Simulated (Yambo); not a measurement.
A run of Yambo 5.3.0 is set up as follows.

Contents of optics6.in:

```
optics
chi
Chimod= "IP"
% BndsRnXd
 1 | 28 |
%
% LongDrXd
 1 | 1 | 0 |
%
% QpntsRXd
 1 | 1 |
%
% EnRngeXd
 0 | 30 | eV
%
% DmRngeXd
 0.05 | 0.05 | eV
%
ETStpsXd= 300
```

File scf.in:

```
&CONTROL
  calculation = 'scf'
  prefix = 'pwscf'
  outdir = './tmp'
  pseudo_dir = './pseudo'
/
&SYSTEM
  ibrav = 0
  nat = 3
  ntyp = 2
  ecutwfc = 72
  nbnd = 20
  occupations = 'smearing'
  smearing = 'fd'
  degauss = 0.00367493
  force_symmorphic = .true.
/
&ELECTRONS
  conv_thr = 6d-10
  electron_maxstep = 120
  mixing_beta = 0.5
/
ATOMIC_SPECIES
Sn   118.7100 Sn.upf
S     32.0600 S.upf
CELL_PARAMETERS angstrom
   3.6390000000    0.0000000000    0.0000000000
  -1.8195000000    3.1514664444    0.0000000000
   0.0000000000    0.0000000000    5.8680000000
ATOMIC_POSITIONS crystal
Sn     0.0000000000    0.0000000000    0.0000000000
S      0.6666666667    0.3333333333    0.7500000000
S      0.3333333333    0.6666666667    0.2500000000
K_POINTS automatic
12 12 8 0 0 0
```

Contents of nscf.in:

```
&CONTROL
  calculation = 'nscf'
  prefix = 'pwscf'
  outdir = './tmp'
  pseudo_dir = './pseudo'
/
&SYSTEM
  ibrav = 0
  nat = 3
  ntyp = 2
  ecutwfc = 72
  nbnd = 33
  occupations = 'fixed'
  force_symmorphic = .true.
/
&ELECTRONS
  conv_thr = 1d-08
  diago_full_acc = .true.
  diago_thr_init = 1d-06
/
ATOMIC_SPECIES
Sn   118.7100 Sn.upf
S     32.0600 S.upf
CELL_PARAMETERS angstrom
   3.6390000000    0.0000000000    0.0000000000
  -1.8195000000    3.1514664444    0.0000000000
   0.0000000000    0.0000000000    5.8680000000
ATOMIC_POSITIONS crystal
Sn     0.0000000000    0.0000000000    0.0000000000
S      0.6666666667    0.3333333333    0.7500000000
S      0.3333333333    0.6666666667    0.2500000000
K_POINTS automatic
12 12 8 0 0 0
```

Potentials or basis: PseudoDojo 0.4.1 SR PBEsol standard.

Run with:

```bash
$ OMP_NUM_THREADS=1 pw.x -in scf.in > scf.out
$ OMP_NUM_THREADS=1 pw.x -in nscf.in > nscf.out
$ cd tmp/pwscf.save; p2y; mv SAVE ../..; cd ../..
$ OMP_NUM_THREADS=1 yambo
$ mv SAVE/ns.kb_pp_pwscf SAVE/ns.kb_pp_pwscf_off
$ OMP_NUM_THREADS=1 yambo -F optics6.in -J optics6 -C optics6_out
```

Estimate the absorption peak.

5.42 eV.

What does it give for the electronic dielectric constant along the field?

9.36.

What does it give for the band gap on the k mesh, mean-field level?

1.33 eV, indirect (least direct gap 1.85 eV).

Energy-loss function:
| energy (eV) | loss |
| --- | --- |
| 0.0 | 0.001 |
| 1.3 | 0.001 |
| 2.6 | 0.020 |
| 3.9 | 0.047 |
| 5.2 | 0.059 |
| 6.5 | 0.103 |
| 7.8 | 0.198 |
| 9.1 | 0.200 |
| 10.4 | 0.230 |
| 11.7 | 0.328 |
| 13.0 | 0.427 |
| 14.3 | 0.493 |
| 15.7 | 0.707 |
| 17.0 | 1.059 |
| 18.3 | 1.361 |
| 19.6 | 3.293 |
| 20.9 | 8.543 |
| 22.2 | 1.545 |
| 23.5 | 0.254 |
| 24.8 | 0.111 |
| 26.1 | 0.324 |
| 27.4 | 0.280 |
| 28.7 | 0.113 |
| 30.0 | 0.082 |

Caveat: independent-particle spectra lack excitons; spin-orbit coupling is left out, which moves the levels of the heavy elements. A k mesh can miss the band edges.

Time and hardware: the Yambo run behind this (3 atoms in its input) needed 4.9 s of wall time on one thread of Arm Neoverse V2. The host was shared, so the time is rough. The ground-state run before it isn't counted.
